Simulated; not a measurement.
A surface is cut from this relaxed crystal of NaIn:

```cif
data_structure
_symmetry_space_group_name_H-M 'P 1'
_symmetry_Int_Tables_number 1
_cell_length_a 5.2765
_cell_length_b 5.2765
_cell_length_c 5.2765
_cell_angle_alpha 60.000
_cell_angle_beta 60.000
_cell_angle_gamma 60.000
_cell_volume 103.88
loop_
_atom_site_label
_atom_site_type_symbol
_atom_site_fract_x
_atom_site_fract_y
_atom_site_fract_z
_atom_site_occupancy
Na1 Na 0.00000 0.00000 0.00000 1
Na2 Na 0.25000 0.25000 0.25000 1
In1 In 0.50000 0.50000 0.50000 1
In2 In 0.75000 0.75000 0.75000 1
```

Miller indices refer to the conventional cell of Fd-3m (No. 227), a = 7.462 Å, b = 7.462 Å, c = 7.462 Å, α = 90.00°, β = 90.00°, γ = 90.00°.

Consider the (111) slab of 12 planes, 11.8 Å thick with 15 Å of vacuum as cut; outer planes Na (top) and In (bottom), all atoms relaxed.

Level of theory: DFT PBE, scalar-relativistic, plane waves, PAW. Cutoff 420 eV; k points 9×9×1 on the computed 12-atom cell (Γ-centred); Gaussian smearing, width 0.10 eV; no spin polarisation. A dipole correction removes the field between periodic images along c.

The slab's middle planes relax by over 3 % too, so it holds no bulk-like region.

Q: Give the surface energy (mean of both faces).

A: 0.48 J/m².

Q: Estimate the work function.

A: 2.59 eV (top), 3.87 eV (bottom).

Q: Give the dipole of the slab along +c, per cell.

A: 0.17 e·Å.

Q: The top two planes lie 1.077 Å apart in the bulk. How does relaxation change this?

A: The spacing becomes 1.264 Å (+17.4 %).

In some of the runs charge leaks into the vacuum, so their work functions can be off.

Wall-clock times, where recorded: PBE cell relaxation (4 atoms), 34 s on one thread of Arm Neoverse V1; PBE single point (2 runs, 4 to 12 atoms), 27 to 68 s each on one thread (processor not recorded); PBE relaxation (12 atoms), 6 min on one thread (processor not recorded). This isn't a like-for-like benchmark. Some hosts were shared with other jobs. The program was a development build.
